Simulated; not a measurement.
Relaxation of TiO2

The calculation used DFT PBE+U, scalar-relativistic, plane waves, PAW. (420 eV cutoff, 6×6×10 k-mesh, Gaussian smearing of 0.02 eV, no spin polarisation, U_eff Ti 4.0 eV on d shells)

What was changed: uniaxial strain along c, with a, b and atoms relaxed: -3.0 %.

Command:

```bash
dft run input.yaml --threads 1 --pin off --max-ram 2560MiB --backend cpu --events-out ev --progress --plain --runs-dir out
```

Input:

```yaml
crystal:
  lattice:
    - [4.6751526367, 0.0, 0.0]
    - [0.0, 4.6751526367, 0.0]
    - [0.0, 0.0, 2.9159293164]
  atoms:
    - { symbol: Ti, position: [0.5, 0.5, 0.0] }
    - { symbol: Ti, position: [0.0, 0.0, 0.5] }
    - { symbol: O, position: [0.6946267259, 0.6946267259, 0.5] }
    - { symbol: O, position: [0.8053732741, 0.1946267259, 0.0] }
    - { symbol: O, position: [0.1946267259, 0.8053732741, 0.0] }
    - { symbol: O, position: [0.3053732741, 0.3053732741, 0.5] }
basis:
  ecutwfc: 420
kpoints:
  mp_grid: { grid: [6, 6, 10] }
hamiltonian:
  xc: pbe
  hubbard: { sites: [{ species: Ti, l: d, u_eff: 4.0 }] }
scf:
  occupations: { method: gaussian, width: 0.02 }
output:
  forces: true
  stress: true
  eigenvalues: true
relax:
  adjacent_minimum: "off"
  f_tol: 0.008
  max_steps: 40
  cell: { stress_tol: 0.015, fix: [c, angles] }
```

F is the free energy. Steps run on the plane waves of an earlier cell, but the last one, and at times one on the way, on a freshly chosen basis, so a repeated geometry can differ a little in energy. The held parts of the cell keep their stress, so P needn't end at zero.

Steps:

```csv
step,F − F(1) (eV),largest force component (eV/Å),V (Å³/atom),P (GPa)
1,0.0000,0.056,10.622,5.21
2,-0.0005,0.012,10.667,4.15
3,-0.0003,0.001,10.676,3.93
4,-0.0018,0.001,10.676,3.97
5,-0.0018,0.000,10.678,3.92
6,-0.0018,0.000,10.678,3.93
```

Relaxed structure:

```cif
data_structure
_symmetry_space_group_name_H-M 'P 1'
_symmetry_Int_Tables_number 1
_cell_length_a 4.6874
_cell_length_b 4.6874
_cell_length_c 2.9159
_cell_angle_alpha 90.000
_cell_angle_beta 90.000
_cell_angle_gamma 90.000
_cell_volume 64.07
loop_
_atom_site_label
_atom_site_type_symbol
_atom_site_fract_x
_atom_site_fract_y
_atom_site_fract_z
_atom_site_occupancy
Ti1 Ti 0.50000 0.50000 0.00000 1
Ti2 Ti 0.00000 0.00000 0.50000 1
O1 O 0.69498 0.69498 0.50000 1
O2 O 0.80502 0.19498 0.00000 1
O3 O 0.19498 0.80502 0.00000 1
O4 O 0.30502 0.30502 0.50000 1
```

The structure is tetragonal, space group P4_2/mnm (No. 136). Conventional cell: a = 4.687 Å, b = 4.687 Å, c = 2.916 Å, α = 90.00°, β = 90.00°, γ = 90.00°. Ti (site symmetry mmm) is surrounded by 6 O at 1.95 to 2.02 Å. Around O (site symmetry m2m) lie 3 Ti at 1.95 to 2.02 Å.

The run converged. The run took 35 s on 1 thread of Intel(R) Xeon(R) Platinum 8488C (Sapphire Rapids), with other jobs on the host, peak memory 0.53 GiB.